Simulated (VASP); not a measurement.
Here is a VASP 6.6.1 calculation.

The input INCAR:

```
ALGO = Normal
EDIFF = 1E-6
ENCUT = 520
GGA = RP
ISIF = 2
ISMEAR = 0
IVDW = 13
LASPH = True
LCHARG = False
LDAU = True
LDAUJ = 0 0
LDAUL = 2 -1
LDAUPRINT = 1
LDAUTYPE = 2
LDAUU = 3 0
LMAXMIX = 4
LREAL = False
LWAVE = False
NBANDS = 16
NELM = 150
PREC = Accurate
SIGMA = 0.05
```

Contents of KPOINTS:

```
k-points
0
Gamma
  9 9 9
```

File POSCAR:

```
SiRu
1.0
    2.9544985242      0.0000000000      0.0000000000
    0.0000000000      2.9544985242      0.0000000000
    0.0000000000      0.0000000000      2.9544985242
Ru Si
1 1
Direct
    0.0000000000      0.0000000000      0.0000000000
    0.5000000000      0.5000000000      0.5000000000
```

Potentials or basis: VASP PAW PBE potentials, release 64 (Ru_pv, Si).

Run with:

```console
$ cat potpaw_PBE.64/Ru_pv/POTCAR potpaw_PBE.64/Si/POTCAR > POTCAR
$ mpirun -np 1 vasp_std > vasp.out
```

Predict the pressure.

-16.8 GPa.

Estimate the band gap on the k mesh.

none (metal or under the smearing width).

What does it give for the dispersion energy per atom?

-1.043 eV.

Eigenvalues of the final occupation matrices:
| site | spin | trace | eigenvalues |
| --- | --- | --- | --- |
| site 1 d | 1 | 3.16 | 0.52 0.52 0.70 0.70 0.70 |
| site 1 d | 2 | 3.16 | 0.52 0.52 0.70 0.70 0.70 |

Caveat: the PAW data sets were made with another functional, which shifts forces and pressure a little; U without spin polarisation on a metal has little footing; pairwise dispersion overbinds metals, which lowers pressure and volume; the U is typed as a test and isn't derived for this compound.

Run time: the RPBE+D4+U single point behind this (2 atoms in its input) needed 7.2 s on one MPI rank of Intel Xeon Platinum 8488C (Sapphire Rapids). The host was shared, so the time is rough.
